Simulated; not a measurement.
**MgF2: properties at the relaxed cell**

Aim: for MgF2, see whether it has a gap, which orbitals make up the states near it and how charge is shared and repeat the electronic structure at other levels of theory.

Program: an electronic-structure code. Level of theory: DFT PBE, scalar-relativistic, plane waves, PAW. These are calculated values, not measurements.

1 further run of the same task is left out (set aside as unsound or not needed).

**1. The structure to begin with**

The structure is tetragonal, space group P4_2/mnm (No. 136). Conventional cell: a = 4.698 Å, b = 4.698 Å, c = 3.093 Å, α = 90.00°, β = 90.00°, γ = 90.00°. Mg (site symmetry mmm) is surrounded by 6 F at 2.02 Å. F (site symmetry m2m) is surrounded by 3 Mg at 2.02 Å.

Structure file:

```
Mg F
1.0
     4.69593    0.00000    0.00000
     0.00000    4.70046    0.00000
     0.00000    0.00000    3.09290
Mg F
2 4
Direct
  0.50000 0.50000 0.50000
  0.00000 0.00000 0.00000
  0.80344 0.19629 0.50000
  0.19656 0.80371 0.50000
  0.30344 0.30371 0.00000
  0.69656 0.69629 0.00000
```

It goes back to an entry of the Materials Project, which need not be the stable form.

It is the result of an earlier relaxation at this level (volume 11.38 Å³/atom; gap on the mesh: 6.83 eV).

**2. Electronic structure at the relaxed geometry**

Contents of input.yaml:

```yaml
crystal:
  lattice:
    - [4.6959330885, 0.0, 0.0]
    - [0.0, 4.7004645429, 0.0]
    - [0.0, 0.0, 3.0929023471]
  atoms:
    - { symbol: Mg, position: [0.5, 0.5, 0.5] }
    - { symbol: Mg, position: [0.0, 0.0, 0.0] }
    - { symbol: F, position: [0.8034413151, 0.1962854824, 0.5] }
    - { symbol: F, position: [0.1965586849, 0.8037145176, 0.5] }
    - { symbol: F, position: [0.3034413151, 0.3037145176, 0.0] }
    - { symbol: F, position: [0.6965586849, 0.6962854824, 0.0] }
basis:
  ecutwfc: 420
kpoints:
  mp_grid: { grid: [6, 6, 8] }
  band_path:
    path:
      - [[0.0, 0.0, 0.0], [0.5, 0.0, 0.0], [0.5, 0.5, 0.0], [0.0, 0.5, 0.0], [0.0, 0.0, 0.0], [0.0, 0.0, 0.5], [0.5, 0.0, 0.5], [0.5, 0.5, 0.5], [0.0, 0.5, 0.5], [0.0, 0.0, 0.5]]
      - [[0.5, 0.0, 0.0], [0.5, 0.0, 0.5]]
      - [[0.0, 0.5, 0.0], [0.0, 0.5, 0.5]]
      - [[0.5, 0.5, 0.0], [0.5, 0.5, 0.5]]
    npoints: 14
hamiltonian:
  xc: pbe
scf:
  occupations: { method: gaussian, width: 0.02 }
output:
  forces: true
  stress: true
  eigenvalues: true
  populations: true
  dos: { projected: true, de: 0.02, nscf_kmesh: { grid: [9, 9, 12] } }
  bader: true
```

Output:

```text
Warning: RAYON_NUM_THREADS=1 ignored (pool sized by the plan → 1); use --threads N
Engine: dft, aarch64-unknown-linux-gnu
Pseudopotentials: kind: paw
Pseudopotential: Mg, paw, valence charge 10, recommended cutoff 420 eV (normal), Mg.paw
Pseudopotential: F, paw, valence charge 7, recommended cutoff 420 eV (normal), F.paw
Functional definition: PBE
  parameter kappa = 0.804
  parameter beta = 0.06672455060314922
  exchange = pbe_x(kappa = kappa, mu = beta*pi^2/3)
  correlation = pbe_c(beta = beta)
Crystal: 6 atoms, lattice volume = 68.270 Å³
Basis set: ecut = 420 eV, 1315 PW (Γ), exchange–correlation on 64×64×48 points (8 copies of the dense FFT grid, shifted against one another)
Bands: 30, of which v1, the nominal top of the filled ones, is band 24 counted from 1 (23 counted from 0)
Symmetry: 8 space group operations
Space group: Pnnm (ITA 58), of the structure as read, at distance tolerance 4.1e-5 Å
k-points: 80 of 288
Non-local potential: Mg, projectors of the file, l = 0: 3, l = 1: 2, l = 2: 1
Non-local potential: F, projectors of the file, l = 0: 2, l = 1: 2, l = 2: 1
PAW form: soft (Blöchl's): semilocal exchange-correlation on the pseudo side does not see the compensation charge
PAW one-centre angular grid: Mg, 110 points (default); XC on 64 Gauss nodes
PAW one-centre angular grid: F, 110 points (default); XC on 64 Gauss nodes
Initial density: superposition of atomic densities (neutral atoms: chi_scale 0, normalization atom), corrected by the library's trained network
Initial wavefunctions: pseudopotential atomic-orbital guess
Functional: x = pbe(κ = 0.804, μ = 0.2195149727645171), c = pbe(β = 0.06672455060314922)
SCF iter   1: F=—  HF=-7091.110272 eV  |F-HF|=—  |Δ(HF+E_count)|=         —  Δρ=6.96e-4  dr2=2.15e-4  ethr=1.77e-3  ⟨swp⟩=6.1  Hψ=10968  notcnv=0
preconditioner: auto → Resta (q_TF=auto, 2.573 Å⁻¹)  ε∞=2.7  [insulator: Δε(μ)=6.828 eV  Ē_g=19.295 eV  σ=0.020 eV  W_gap=1.00  n_scr=18 (ndim 8)  ℏωp=25.4 eV  f_vac=0.103  D(μ)=0.00/eV (n_scr^D=0)  ε∞_Penn≈2.7]
SCF iter   2: F=—  HF=-7091.110293 eV  |F-HF|=—  |Δ(HF+E_count)|=   2.05e-5  Δρ=3.89e-4  dr2=8.59e-5  ethr=4.47e-7  ⟨swp⟩=2.6  Hψ=5104  notcnv=0  defer=29
SCF iter   3: F=—  HF=-7091.110490 eV  |F-HF|=—  |Δ(HF+E_count)|=   1.97e-4  Δρ=1.91e-4  dr2=2.07e-5  ethr=1.79e-7  ⟨swp⟩=2.0  Hψ=4157  notcnv=0  defer=29
SCF iter   4: F=—  HF=-7091.110489 eV  |F-HF|=—  |Δ(HF+E_count)|=   5.33e-7  Δρ=5.77e-5  dr2=1.18e-6  ethr=4.31e-8  ⟨swp⟩=2.8  Hψ=3854  notcnv=0  defer=29
SCF iter   5: F=—  HF=-7091.110489 eV  |F-HF|=—  |Δ(HF+E_count)|=   3.39e-7  Δρ=3.49e-5  dr2=4.11e-7  ethr=2.45e-9  ⟨swp⟩=2.0  Hψ=4039  notcnv=0  defer=29
SCF iter   6: F=-7091.110490 eV  HF=-7091.110490 eV  |F-HF|=1.27e-9  |Δ(HF+E_count)|=   6.23e-7  Δρ=6.40e-6  dr2=1.21e-8  ethr=2.08e-10  ⟨swp⟩=6.2  Hψ=10609  notcnv=0
SCF 1 converged in 6 iterations: F = -7091.110490 eV  dr2 = 1.21e-8
NSCF: frozen V_eff on 172 k-points
NSCF: frozen V_eff on 175 k-points
SCF converged after 6 iterations
Free energy (F): -7091.110490 eV
Harris-Foulkes:  -7091.110490 eV  (|F-HF|=1.27e-9)
Internal energy: -7091.110490 eV  (E = F + TS)
E sigma→0 (E₀):  -7091.110490 eV
Fermi energy:    5.429620 eV
--- Per-component energies (eV) ---
  E_band       = -839.139461
  E_kinetic    = 985.185658
  E_local      = -5388.961490  (includes V_loc(G=0)·N_el)
  E_nonlocal   = 483.614408
  E_hartree    = 1945.055248
  E_xc         = -380.239293
  E_vxc        = -487.830448  (∫ρ·V_xc dr)
  E_paw        = -1387.946133  (= ΣΔE_a)
  E_vpaw       = -321.272805  (= ΣTr[D̂ρ^β])
  E_aug_tail   = 0.008441  (compensation charges beyond the density's cutoff)
  E_ewald      = -3347.827329
  E_smearing   = -0.000000  (= −TS)
  E_closure    = 0.000000  (closes the sum)
  Σ components = -7091.110490   (vs F -7091.110490, Δ=0.00e0)
--- Forces (eV/Å), atoms counted from 1 ---
  atom   1  Mg     0.00000000     0.00000000     0.00000000
  atom   2  Mg     0.00000000     0.00000000     0.00000000
  atom   3  F     -0.00010336     0.00027027     0.00000000
  atom   4  F      0.00010336    -0.00027027    -0.00000000
  atom   5  F     -0.00010336    -0.00027027     0.00000000
  atom   6  F      0.00010336     0.00027027    -0.00000000
  max |Σ_I F_I| component: 0.00e0 eV/Å
--- Stress (GPa, compression-positive) ---
        0.026928       0.000000       0.000000
        0.000000      -0.016773       0.000000
        0.000000       0.000000       0.002552
  P = ⅓ Tr σ = 0.0042 GPa (0.042 kbar)
--- Band table (eV; the first three rows and the last of 80) ---
  k-point 0: bands = ["-69.0080", "-69.0074", "-35.7838", "-35.7837", "-35.7598", "-35.7597", "-35.7550", "-35.7522", "-18.5637", "-17.8201", "-17.8187", "-17.7651", "-1.8797", "-0.3021", "0.0311", "0.0321", "0.2099", "0.2257", "0.8484", "0.8504", "1.2987", "1.6990", "1.7018", "2.0125", "8.8468", "14.0085", "14.0099", "15.4798", "16.1536", "17.3496"]
  k-point 1: bands = ["-69.0077", "-69.0071", "-35.7823", "-35.7823", "-35.7603", "-35.7597", "-35.7596", "-35.7577", "-18.5116", "-17.8119", "-17.8105", "-17.7707", "-1.7864", "-0.2036", "0.0688", "0.0778", "0.0791", "0.1728", "0.7170", "0.7191", "1.0204", "1.6513", "1.6540", "1.9431", "9.3014", "14.3499", "14.3511", "15.6657", "16.1891", "17.2756"]
  k-point 2: bands = ["-69.0070", "-69.0066", "-35.7788", "-35.7787", "-35.7731", "-35.7712", "-35.7594", "-35.7594", "-18.3710", "-17.7983", "-17.7917", "-17.7907", "-1.5304", "-0.2286", "-0.0170", "0.0761", "0.1533", "0.1551", "0.4347", "0.4774", "0.4795", "1.5163", "1.5185", "1.7347", "10.4477", "15.2137", "15.2142", "15.7545", "16.3222", "17.1271"]
  k-point 79: bands = ["-69.0059", "-69.0059", "-35.7907", "-35.7907", "-35.7734", "-35.7734", "-35.7596", "-35.7596", "-17.9603", "-17.9603", "-17.7999", "-17.7999", "-1.5643", "-1.5643", "-0.8285", "-0.8285", "0.6009", "0.6009", "0.6758", "0.6758", "1.4462", "1.4462", "1.5493", "1.5493", "14.8730", "14.8730", "15.1105", "15.1105", "16.3033", "16.3033"]
--- Löwdin populations: 6 sites ---
  site symbol       q [e]
     0     Mg      8.3431
     1     Mg      8.3431
     2      F      7.7786
     3      F      7.7786
     4      F      7.7786
     5      F      7.7786
  spilling = 0.004149 (of n_electrons = 48.000000)
--- Bader charges: 6 sites ---
  site symbol  charge [e]  shift [e]
     0     Mg      1.7782     0.0051
     1     Mg      1.7782     0.0051
     2      F     -0.8891     0.0025
     3      F     -0.8891     0.0025
     4      F     -0.8891     0.0025
     5      F     -0.8891     0.0025
  estimated error of the sums over rays = 1.2e-4 e
```

Run time: 53 s. Hardware: 1 thread of an Arm CPU, shared host; peak memory 0.45 GiB.

Site by site:

```tsv
atom	Löwdin electrons	Bader charge (e)	Bader volume (Å³)
Mg1	8.34	+1.78	4.7
Mg2	8.34	+1.78	4.7
F3	7.78	-0.89	14.7
F4	7.78	-0.89	14.7
F5	7.78	-0.89	14.7
F6	7.78	-0.89	14.7
```

The Löwdin counts miss 0.20 of the 48 electrons, which the atomic orbitals do not span, so they are no charges.

bands.tsv at the labelled points (eV, zero at the valence-band top; the bands nearest the gap):

| point | band 21 | band 22 | band 23 | band 24 | band 25 | band 26 |
| --- | --- | --- | --- | --- | --- | --- |
| Γ | -0.71 | -0.31 | -0.31 | 0.00 | 6.83 | 12.00 |
| X | -0.94 | -0.94 | -0.36 | -0.36 | 9.19 | 9.19 |
| S | -0.90 | -0.90 | -0.72 | -0.72 | 10.79 | 10.79 |
| Y | -0.94 | -0.94 | -0.36 | -0.36 | 9.19 | 9.19 |
| Γ | -0.71 | -0.31 | -0.31 | 0.00 | 6.83 | 12.00 |
| Z | -1.06 | -1.06 | -0.80 | -0.80 | 11.50 | 11.50 |
| U | -0.70 | -0.70 | -0.62 | -0.62 | 12.44 | 12.44 |
| R | -0.57 | -0.57 | -0.46 | -0.46 | 12.86 | 12.86 |
| T | -0.70 | -0.70 | -0.62 | -0.62 | 12.44 | 12.44 |
| Z | -1.06 | -1.06 | -0.80 | -0.80 | 11.50 | 11.50 |
| X | -0.94 | -0.94 | -0.36 | -0.36 | 9.19 | 9.19 |
| U | -0.70 | -0.70 | -0.62 | -0.62 | 12.44 | 12.44 |
| Y | -0.94 | -0.94 | -0.36 | -0.36 | 9.19 | 9.19 |
| T | -0.70 | -0.70 | -0.62 | -0.62 | 12.44 | 12.44 |
| S | -0.90 | -0.90 | -0.72 | -0.72 | 10.79 | 10.79 |
| R | -0.57 | -0.57 | -0.46 | -0.46 | 12.86 | 12.86 |

Highest filled and lowest empty level along the path:

```
distance (1/Å)  highest filled (eV)  lowest empty (eV)
          0.00                 0.00               6.83
          0.19                -0.05               7.08
          0.38                -0.17               7.75
          0.57                -0.32               8.68
          0.76                -0.37               9.23
          0.96                -0.45               9.55
          1.15                -0.60              10.13
          1.34                -0.72              10.79
          1.53                -0.60              10.13
          1.72                -0.45               9.55
          1.91                -0.37               9.23
          2.10                -0.31               8.68
          2.29                -0.17               7.75
          2.48                -0.05               7.08
          2.67                 0.00               6.83
          2.96                -0.09               7.42
          3.26                -0.36               8.84
          3.55                -0.75              10.60
          3.79                -0.79              11.53
          3.98                -0.74              11.71
          4.17                -0.65              12.08
          4.36                -0.62              12.44
          4.55                -0.58              12.49
          4.74                -0.52              12.63
          4.93                -0.47              12.82
          5.12                -0.47              12.82
          5.31                -0.53              12.63
          5.51                -0.59              12.49
          5.70                -0.62              12.44
          5.89                -0.66              12.08
          6.08                -0.74              11.71
          6.27                -0.79              11.53
          6.44                -0.36               9.22
          6.73                -0.40               9.81
          7.02                -0.50              10.95
          7.31                -0.61              12.27
          7.53                -0.36               9.29
          7.82                -0.42              10.06
          8.11                -0.53              11.27
          8.40                -0.62              12.44
          8.61                -0.70              10.99
          8.90                -0.59              11.72
          9.19                -0.49              12.55
```

States per cell in windows of 1 eV, from dos.tsv and pdos.tsv (zero at the valence-band top):

```csv
from,to,total,Mg 3s,F 2p
-3,-2,5.22,0.12,5.01
-2,-1,9.32,0.05,9.18
-1,0,6.90,0.01,6.86
0,1,0.00,0.00,0.00
1,2,0.00,0.00,0.00
2,3,0.00,0.00,0.00
3,4,0.00,0.00,0.00
4,5,0.00,0.00,0.00
5,6,0.00,0.00,0.00
6,7,0.00,0.00,0.00
7,8,0.17,0.13,0.01
8,9,0.38,0.28,0.03
9,10,0.58,0.42,0.05
10,11,0.90,0.61,0.07
```

Below -3 eV lie 27 or so more states.

(Continued in part 2 of 3.)
